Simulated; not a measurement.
The following input was run with an electronic-structure code.

```yaml
crystal:
  lattice:
    - [3.3346459039, 0.0, 0.0]
    - [0.0, 3.3346459039, 0.0]
    - [0.0, 0.0, 3.3346459039]
  atoms:
    - { symbol: Hf, position: [0.0, 0.0, 0.0] }
    - { symbol: Pt, position: [0.5, 0.5, 0.5] }
basis:
  ecutwfc: 420
kpoints:
  mp_grid: { grid: [12, 12, 12] }
hamiltonian:
  xc: lda
scf:
  occupations: { method: gaussian, width: 0.1 }
output:
  forces: true
  stress: true
  eigenvalues: true
relax:
  adjacent_minimum: "off"
  f_tol: 0.005
  max_steps: 50
  cell: { stress_tol: 0.05 }
```

It can be run as
```bash
dft run input.yaml --threads 1 --pin off --backend cpu --events-out ev --progress --plain --runs-dir out  # memory cap (--max-ram) not shown
```

Method: DFT LDA, scalar-relativistic, plane waves, PAW.

From the run's log, abridged (iterations and final results):

```
SCF iter   1: F=—  HF=-27723.674777 eV  |F-HF|=—  |Δ(HF+E_count)|=         —  Δρ=6.44e-3  dr2=1.46e-2  ethr=1.77e-3  ⟨swp⟩=5.0  Hψ=8093  notcnv=0
SCF iter   2: F=—  HF=-27723.673074 eV  |F-HF|=—  |Δ(HF+E_count)|=   1.70e-3  Δρ=2.83e-3  dr2=1.03e-3  ethr=3.32e-5  ⟨swp⟩=1.9  Hψ=3252  notcnv=0
SCF iter   3: F=—  HF=-27723.672982 eV  |F-HF|=—  |Δ(HF+E_count)|=   9.18e-5  Δρ=1.43e-3  dr2=2.77e-4  ethr=2.33e-6  ⟨swp⟩=2.0  Hψ=2914  notcnv=0
SCF iter   4: F=—  HF=-27723.672975 eV  |F-HF|=—  |Δ(HF+E_count)|=   6.74e-6  Δρ=3.52e-4  dr2=3.46e-5  ethr=6.30e-7  ⟨swp⟩=2.9  Hψ=4511  notcnv=0
SCF iter   5: F=—  HF=-27723.672927 eV  |F-HF|=—  |Δ(HF+E_count)|=   4.85e-5  Δρ=1.47e-4  dr2=6.79e-6  ethr=7.87e-8  ⟨swp⟩=2.4  Hψ=4036  notcnv=0
SCF iter   6: F=—  HF=-27723.672927 eV  |F-HF|=—  |Δ(HF+E_count)|=   5.25e-7  Δρ=3.11e-5  dr2=2.74e-7  ethr=1.54e-8  ⟨swp⟩=2.0  Hψ=2871  notcnv=0
SCF iter   7: F=-27723.672927 eV  HF=-27723.672927 eV  |F-HF|=1.75e-9  |Δ(HF+E_count)|=   3.70e-8  Δρ=6.78e-6  dr2=9.61e-9  ethr=2.27e-10  ⟨swp⟩=5.5  Hψ=8679  notcnv=0
SCF 1 converged in 7 iterations: F = -27723.672927 eV  dr2 = 9.61e-9
relax step   1: F+E_penalty+E_count = -27723.67292724 eV  Δ(F+E_penalty+E_count) = +0.000e0 eV  max|allowed force component| = 1.150e-29 eV/Å  Δτ_max = 0.0000 Å  P = -11.136 GPa  Ω = 37.081 Å³  (7 SCF iters, dr2 threshold 1.00e-7 eV, accepted)
Crystal: 2 atoms, lattice volume = 31.918 Å³
Basis set: ecut = 420 eV, 619 PW (Γ)
Initial density: handed on by an earlier stage of this run
Initial wavefunctions: those handed on with the density
SCF iter   1: F=—  HF=-27723.776991 eV  |F-HF|=—  |Δ(HF+E_count)|=         —  Δρ=4.21e-2  dr2=1.12e0  ethr=2.55e-3  ⟨swp⟩=1.0  Hψ=11428  notcnv=0
SCF iter   2: F=—  HF=-27723.643404 eV  |F-HF|=—  |Δ(HF+E_count)|=   1.34e-1  Δρ=2.36e-2  dr2=3.66e-1  ethr=2.54e-3  ⟨swp⟩=1.8  Hψ=2465  notcnv=0
SCF iter   3: F=—  HF=-27723.576012 eV  |F-HF|=—  |Δ(HF+E_count)|=   6.74e-2  Δρ=5.52e-3  dr2=1.70e-2  ethr=8.31e-4  ⟨swp⟩=2.1  Hψ=3273  notcnv=0  defer=17
SCF iter   4: F=—  HF=-27723.569462 eV  |F-HF|=—  |Δ(HF+E_count)|=   6.55e-3  Δρ=3.02e-3  dr2=2.70e-3  ethr=3.87e-5  ⟨swp⟩=2.0  Hψ=4106  notcnv=0  defer=21
SCF iter   5: F=—  HF=-27723.567831 eV  |F-HF|=—  |Δ(HF+E_count)|=   1.63e-3  Δρ=9.58e-4  dr2=1.54e-4  ethr=6.15e-6  ⟨swp⟩=2.1  Hψ=3520  notcnv=0  defer=21
SCF iter   6: F=—  HF=-27723.567859 eV  |F-HF|=—  |Δ(HF+E_count)|=   2.73e-5  Δρ=2.03e-4  dr2=2.40e-5  ethr=3.50e-7  ⟨swp⟩=2.1  Hψ=3783  notcnv=0  defer=21
SCF iter   7: F=—  HF=-27723.567848 eV  |F-HF|=—  |Δ(HF+E_count)|=   1.04e-5  Δρ=3.44e-5  dr2=3.15e-7  ethr=5.46e-8  ⟨swp⟩=2.0  Hψ=3403  notcnv=0  defer=21
SCF iter   8: F=-27723.567848 eV  HF=-27723.567848 eV  |F-HF|=2.69e-8  |Δ(HF+E_count)|=   2.93e-9  Δρ=1.03e-5  dr2=2.03e-8  ethr=4.55e-10  ⟨swp⟩=6.3  Hψ=9834  notcnv=0
SCF 2 converged in 8 iterations: F = -27723.567848 eV  dr2 = 2.03e-8
relax step   2: F+E_penalty+E_count = -27723.56784830 eV  Δ(F+E_penalty+E_count) = +1.051e-1 eV  max|allowed force component| = 3.287e-30 eV/Å  Δτ_max = 0.0000 Å  P = +22.105 GPa  Ω = 31.918 Å³  energy of the carried Pulay correction = +1.361e-3 eV  (8 SCF iters, dr2 threshold 2.00e-7 eV, rejected (line search))
Crystal: 2 atoms, lattice volume = 35.175 Å³
Basis set: ecut = 420 eV, 691 PW (Γ)
SCF iter   1: F=—  HF=-27723.858821 eV  |F-HF|=—  |Δ(HF+E_count)|=         —  Δρ=2.68e-2  dr2=5.33e-1  ethr=1.21e-3  ⟨swp⟩=1.0  Hψ=10947  notcnv=0
SCF iter   2: F=—  HF=-27723.762226 eV  |F-HF|=—  |Δ(HF+E_count)|=   9.66e-2  Δρ=7.88e-3  dr2=3.13e-2  ethr=1.21e-3  ⟨swp⟩=2.0  Hψ=3074  notcnv=0
SCF iter   3: F=—  HF=-27723.755155 eV  |F-HF|=—  |Δ(HF+E_count)|=   7.07e-3  Δρ=4.30e-3  dr2=6.84e-3  ethr=7.11e-5  ⟨swp⟩=2.0  Hψ=3462  notcnv=0
SCF iter   4: F=—  HF=-27723.753738 eV  |F-HF|=—  |Δ(HF+E_count)|=   1.42e-3  Δρ=1.53e-3  dr2=5.31e-4  ethr=1.55e-5  ⟨swp⟩=2.0  Hψ=3975  notcnv=0
SCF iter   5: F=—  HF=-27723.753140 eV  |F-HF|=—  |Δ(HF+E_count)|=   5.98e-4  Δρ=3.82e-4  dr2=4.62e-5  ethr=1.21e-6  ⟨swp⟩=2.0  Hψ=3919  notcnv=0
SCF iter   6: F=—  HF=-27723.753152 eV  |F-HF|=—  |Δ(HF+E_count)|=   1.17e-5  Δρ=1.03e-4  dr2=2.74e-6  ethr=1.05e-7  ⟨swp⟩=2.0  Hψ=4056  notcnv=0
SCF iter   7: F=—  HF=-27723.753155 eV  |F-HF|=—  |Δ(HF+E_count)|=   3.65e-6  Δρ=1.90e-5  dr2=1.63e-7  ethr=6.23e-9  ⟨swp⟩=2.0  Hψ=3961  notcnv=0
SCF iter   8: F=—  HF=-27723.753155 eV  |F-HF|=—  |Δ(HF+E_count)|=  7.57e-10  Δρ=6.51e-6  dr2=1.73e-8  ethr=3.71e-10  ⟨swp⟩=2.5  Hψ=3436  notcnv=0
SCF iter   9: F=—  HF=-27723.753155 eV  |F-HF|=—  |Δ(HF+E_count)|=   8.57e-9  Δρ=1.06e-6  dr2=3.12e-10  ethr=3.93e-11  ⟨swp⟩=2.0  Hψ=3723  notcnv=0
SCF iter  10: F=-27723.753155 eV  HF=-27723.753155 eV  |F-HF|=1.46e-11  |Δ(HF+E_count)|=  7.64e-11  Δρ=1.78e-7  dr2=8.51e-12  ethr=1.00e-12  ⟨swp⟩=5.7  Hψ=12495  notcnv=0
SCF 3 converged in 10 iterations: F = -27723.753155 eV  dr2 = 8.51e-12
relax step   3: F+E_penalty+E_count = -27723.75315525 eV  Δ(F+E_penalty+E_count) = -8.023e-2 eV  max|allowed force component| = 2.511e-29 eV/Å  Δτ_max = 0.0000 Å  P = -1.814 GPa  Ω = 35.175 Å³  energy of the carried Pulay correction = +4.796e-4 eV  (10 SCF iters, accepted)
Crystal: 2 atoms, lattice volume = 34.827 Å³
SCF iter   1: F=—  HF=-27723.756042 eV  |F-HF|=—  |Δ(HF+E_count)|=         —  Δρ=2.79e-3  dr2=5.59e-3  ethr=1.26e-5  ⟨swp⟩=1.0  Hψ=8614  notcnv=0
SCF iter   2: F=—  HF=-27723.755084 eV  |F-HF|=—  |Δ(HF+E_count)|=   9.59e-4  Δρ=7.28e-4  dr2=2.36e-4  ethr=1.26e-5  ⟨swp⟩=1.9  Hψ=2582  notcnv=0
SCF iter   3: F=—  HF=-27723.755027 eV  |F-HF|=—  |Δ(HF+E_count)|=   5.67e-5  Δρ=4.19e-4  dr2=6.32e-5  ethr=5.35e-7  ⟨swp⟩=2.0  Hψ=2972  notcnv=0
SCF iter   4: F=—  HF=-27723.755014 eV  |F-HF|=—  |Δ(HF+E_count)|=   1.32e-5  Δρ=1.68e-4  dr2=6.91e-6  ethr=1.44e-7  ⟨swp⟩=2.0  Hψ=3921  notcnv=0
SCF iter   5: F=—  HF=-27723.755009 eV  |F-HF|=—  |Δ(HF+E_count)|=   4.82e-6  Δρ=3.56e-5  dr2=3.70e-7  ethr=1.57e-8  ⟨swp⟩=2.0  Hψ=3958  notcnv=0
SCF iter   6: F=-27723.755009 eV  HF=-27723.755009 eV  |F-HF|=1.44e-8  |Δ(HF+E_count)|=   1.56e-7  Δρ=9.52e-6  dr2=2.01e-8  ethr=4.55e-10  ⟨swp⟩=5.1  Hψ=9427  notcnv=0
SCF 4 converged in 6 iterations: F = -27723.755009 eV  dr2 = 2.01e-8
relax step   4: F+E_penalty+E_count = -27723.75500921 eV  Δ(F+E_penalty+E_count) = -1.854e-3 eV  max|allowed force component| = 5.180e-29 eV/Å  Δτ_max = 0.0000 Å  P = +0.208 GPa  Ω = 34.827 Å³  energy of the carried Pulay correction = +5.699e-4 eV  (6 SCF iters, dr2 threshold 2.00e-7 eV, accepted)
Crystal: 2 atoms, lattice volume = 34.861 Å³
SCF iter   1: F=—  HF=-27723.755033 eV  |F-HF|=—  |Δ(HF+E_count)|=         —  Δρ=2.81e-4  dr2=5.64e-5  ethr=1.24e-7  ⟨swp⟩=1.0  Hψ=8359  notcnv=0
SCF iter   2: F=—  HF=-27723.755024 eV  |F-HF|=—  |Δ(HF+E_count)|=   9.76e-6  Δρ=7.21e-5  dr2=2.33e-6  ethr=1.24e-7  ⟨swp⟩=2.0  Hψ=2584  notcnv=0
SCF iter   3: F=—  HF=-27723.755023 eV  |F-HF|=—  |Δ(HF+E_count)|=   5.27e-7  Δρ=4.15e-5  dr2=6.00e-7  ethr=2.46e-10  ⟨swp⟩=5.7  Hψ=9932  notcnv=0
SCF iter   4: F=-27723.755023 eV  HF=-27723.755023 eV  |F-HF|=1.03e-7  |Δ(HF+E_count)|=   1.14e-7  Δρ=1.63e-5  dr2=6.32e-8  ethr=2.46e-10  ⟨swp⟩=3.0  Hψ=9233  notcnv=0
SCF 5 converged in 4 iterations: F = -27723.755023 eV  dr2 = 6.32e-8
relax step   5: F+E_penalty+E_count = -27723.75502294 eV  Δ(F+E_penalty+E_count) = -1.373e-5 eV  max|allowed force component| = 2.577e-29 eV/Å  Δτ_max = 0.0000 Å  P = +0.005 GPa  Ω = 34.861 Å³  energy of the carried Pulay correction = +5.609e-4 eV  (4 SCF iters, dr2 threshold 1.08e-7 eV, accepted)
Initial wavefunctions: pseudopotential atomic-orbital guess (no wavefunctions were taken with the density)
SCF iter   1: F=—  HF=-27723.754435 eV  |F-HF|=—  |Δ(HF+E_count)|=         —  Δρ=1.01e-4  dr2=4.75e-7  ethr=6.19e-9  ⟨swp⟩=4.0  Hψ=15613  notcnv=0
SCF iter   2: F=—  HF=-27723.754434 eV  |F-HF|=—  |Δ(HF+E_count)|=   9.65e-7  Δρ=5.95e-5  dr2=4.58e-7  ethr=1.08e-9  ⟨swp⟩=3.0  Hψ=4364  notcnv=0
SCF iter   3: F=—  HF=-27723.754434 eV  |F-HF|=—  |Δ(HF+E_count)|=   1.28e-7  Δρ=3.60e-5  dr2=1.11e-7  ethr=1.04e-9  ⟨swp⟩=2.0  Hψ=3411  notcnv=0
SCF iter   4: F=—  HF=-27723.754434 eV  |F-HF|=—  |Δ(HF+E_count)|=   2.41e-8  Δρ=5.05e-6  dr2=6.52e-9  ethr=2.51e-10  ⟨swp⟩=2.1  Hψ=3951  notcnv=0
SCF iter   5: F=—  HF=-27723.754434 eV  |F-HF|=—  |Δ(HF+E_count)|=  4.47e-10  Δρ=9.06e-7  dr2=1.73e-10  ethr=1.48e-11  ⟨swp⟩=2.0  Hψ=3957  notcnv=0
SCF iter   6: F=-27723.754434 eV  HF=-27723.754434 eV  |F-HF|=1.46e-11  |Δ(HF+E_count)|=  2.07e-10  Δρ=3.14e-7  dr2=9.33e-12  ethr=1.00e-12  ⟨swp⟩=4.8  Hψ=12448  notcnv=0
SCF 6 converged in 6 iterations: F = -27723.754434 eV  dr2 = 9.33e-12
SCF converged after 6 iterations
Free energy (F): -27723.754434 eV
Harris-Foulkes:  -27723.754434 eV  (|F-HF|=1.46e-11)
Internal energy: -27723.746409 eV  (E = F + TS)
E sigma→0 (E₀):  -27723.750422 eV
Entropy (-TS):   -0.008025 eV (-4.012 meV/atom)
Fermi energy:    23.175186 eV
--- Per-component energies (eV) ---
  E_band       = -38.092750
  E_kinetic    = 1065.671357
  E_local      = -6245.298141  (includes V_loc(G=0)·N_el)
  E_nonlocal   = -1026.519992
  E_hartree    = 2811.217073
  E_xc         = -560.054327
  E_vxc        = -572.010452  (∫ρ·V_xc dr)
  E_paw        = -15864.018503  (= ΣΔE_a)
  E_vpaw       = 1117.630365  (= ΣTr[D̂ρ^β])
  E_aug_tail   = 0.000177  (compensation charges beyond the density's cutoff)
  E_ewald      = -7907.665165
  E_core_change = 2.921112  (= ΣΔE_core)
  E_smearing   = -0.008025  (= −TS)
--- Forces (eV/Å), atoms counted from 1 ---
  atom   1  Hf     0.00000000     0.00000000     0.00000000
  atom   2  Pt     0.00000000     0.00000000     0.00000000
--- Stress (GPa, compression-positive) ---
        0.007157       0.000000       0.000000
        0.000000       0.007157       0.000000
        0.000000       0.000000       0.007157
  P = ⅓ Tr σ = 0.0072 GPa (0.072 kbar)
--- Band table (eV; the first three rows and the last of 84) ---
  k-point 0: bands = ["-75.9077", "-39.2453", "-30.0180", "-30.0180", "-30.0180", "-7.7821", "-7.7821", "-7.7821", "10.7681", "10.7681", "10.7681", "10.7766", "10.7766", "10.7766", "10.7895", "13.7224", "17.1126", "17.1126", "19.7438", "19.7438", "19.7438", "24.2918", "24.2918", "27.9998", "27.9998", "27.9998", "30.2576"]
  k-point 1: bands = ["-75.9077", "-39.2445", "-30.0203", "-30.0178", "-30.0178", "-7.8070", "-7.7810", "-7.7810", "10.7664", "10.7688", "10.7688", "10.7739", "10.7770", "10.7770", "10.7883", "13.8724", "17.1738", "17.2121", "19.7266", "19.7266", "19.7769", "24.1453", "24.3337", "27.3286", "27.3286", "27.9134", "29.6536"]
  k-point 2: bands = ["-75.9075", "-39.2422", "-30.0265", "-30.0171", "-30.0171", "-7.8746", "-7.7780", "-7.7780", "10.7620", "10.7666", "10.7695", "10.7695", "10.7792", "10.7792", "10.7851", "14.3102", "17.3514", "17.4851", "19.6827", "19.6827", "19.8697", "23.7426", "24.3701", "26.2622", "26.2622", "27.6783", "28.4997"]
  k-point 83: bands = ["-75.9052", "-39.2038", "-30.0489", "-30.0489", "-30.0489", "-8.0604", "-8.0604", "-8.0604", "10.7587", "10.7620", "10.7620", "10.7620", "10.7925", "10.7925", "10.7925", "18.5561", "18.5561", "18.5561", "20.5783", "20.5783", "20.5783", "21.2974", "21.2974", "25.4870", "28.7192", "28.7192", "31.0453"]
--- Relaxed structure (5 steps of the walk, 4 accepted, 1 SCFs on fresh bases) ---
  F+E_penalty+E_count = -27723.75443414 eV   max|allowed force component| = 6.048e-30 eV/Å   (the final SCF, on the basis selected at the relaxed cell)
  cell:  # Å, volume = 34.8614 Å³
    - [3.26674336, 0.0, 0.0]
    - [0.0, 3.26674336, 0.0]
    - [0.0, 0.0, 3.26674336]
  atoms:
    - { symbol: Hf, position: [0.0, 0.0, 0.0] }
    - { symbol: Pt, position: [0.5, 0.5, 0.5] }
```

The relaxation met its thresholds.

Spin–orbit coupling is left out, which can shift energies with elements as heavy as these.

Time and hardware: the LDA cell relaxation behind this (2 atoms in its input) took 22 s of wall time on one thread (processor not recorded). The program was a development build.
